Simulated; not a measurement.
# NaGa4: enthalpy against pressure

NaGa4, I4/mmm, a = 4.184 Å, c = 11.154 Å. The structure is a COD entry; whether it is the stable form wasn't checked. The program: PBEsol, PAW, 420 eV, Γ-centred 12×12×12 mesh on 5 atoms, Gaussian smearing 0.10 eV; no spin polarisation. Cell and atoms are relaxed at each pressure, and no other structure is tried, so the rows at high pressure may lie past a change of phase. y is the enthalpy over the state at zero pressure; there V0 = 19.528 Å³/atom. The pressures are the targets, met within 0.02 GPa.

```
P (GPa) y (eV/atom)
   -2.0      -0.2493
    0.0       0.0000
    2.0       0.2392
    5.0            ?
   10.0       1.1249
   20.0       2.1304
   40.0       3.9339
```

Question: Fit y = c1 P + c2 P² + c3 P³ to the other rows, say what c1 and c2 mean, and predict the missing value.

Answer: Least squares on the rows shown. y = 0.12071 P − 0.00086611 P² + 7.6805×10⁻⁶ P³. Since dH/dP = V, c1 is V0: 0.12071 eV/GPa × 160.2 = 19.338 Å³ against 19.528; c2 = −V0/(2B0) gives B0 = 70 GPa, where a Birch–Murnaghan fit to the volumes of the same runs (not shown) gives 48 GPa: a cubic over this range folds the higher terms into c2. Above P = −c2/(3 c3) = 38 GPa the cubic's slope, the volume, would rise with pressure, so the form fails there. At P = 5.0 the fit asked for gives 0.5829 eV/atom. The run gave 0.5828 eV/atom, so the fit is 0.0001 eV/atom too high, within the rms miss on the fitted rows (0.0026 eV/atom).

The mesh isn't the same in all rows (12×12×12, 14×14×14).

Run times: 7 of the runs behind this (inputs of 5 atoms) took 1.9 to 3.4 min of wall time each (median 2.8 min), on one thread of Arm Neoverse V1. Among them: PBEsol cell relaxation, 3 min. Launch command: `dft run input.yaml --threads 1 --pin off --max-ram 2560MiB --backend cpu --events-out ev --progress --plain --runs-dir out`. The hosts were shared, and the program was a development build.
